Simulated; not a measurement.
Crystal: TlNi2S2.

```
Tl Ni S
1.0
    -1.89600    1.89600    6.38500
     1.89600   -1.89600    6.38500
     1.89600    1.89600   -6.38500
Tl Ni S
1 2 2
Direct
  0.00000 0.00000 0.00000
  0.25000 0.75000 0.50000
  0.75000 0.25000 0.50000
  0.64000 0.64000 0.00000
  0.36000 0.36000 0.00000
```

Program: an electronic-structure code. Alike in all runs: task band structure; potentials or basis built-in PAW; cell as given; smearing fermi-dirac 0.05 eV.

Question: Order these runs on this cell by their pressure, lowest first.
A. level LDA; spin collinear, ferromagnetic start; k mesh 10 × 10 × 10; cutoff (eV) 420
B. level BLYP; spin collinear, ferromagnetic start; k mesh 10 × 10 × 10; cutoff (eV) 420
C. level PBEsol; spin non-collinear, ferromagnetic start, SOC; k mesh 7 × 7 × 7; cutoff (eV) 420
D. level r2SCAN; spin collinear, ferromagnetic start; k mesh 10 × 10 × 10; cutoff (eV) 500

Answer: A (-12.2 GPa), C (-9.5 GPa), D (-3.6 GPa), B (2.0 GPa).

Caveats: the PAW data sets come from PBE, with cores solved anew for the run's functional, which leaves a small shift of forces and pressure; the magnetic or orbital state may not be the lowest (some runs); the potentials were made for another functional, which shifts forces and pressure (some runs).

Not every run made on this cell is shown here.

Wall time of the runs with 5 atoms in the input: LDA band structure, 46 s; BLYP band structure, 73 s; PBEsol band structure with spin-orbit coupling, 2.6 min; r2SCAN band structure, 2.6 min. They ran on 2 threads of various Arm Neoverse and Intel Xeon processors. The times give a sense of scale, and aren't a controlled comparison. The hosts were shared, and the program was a development build.
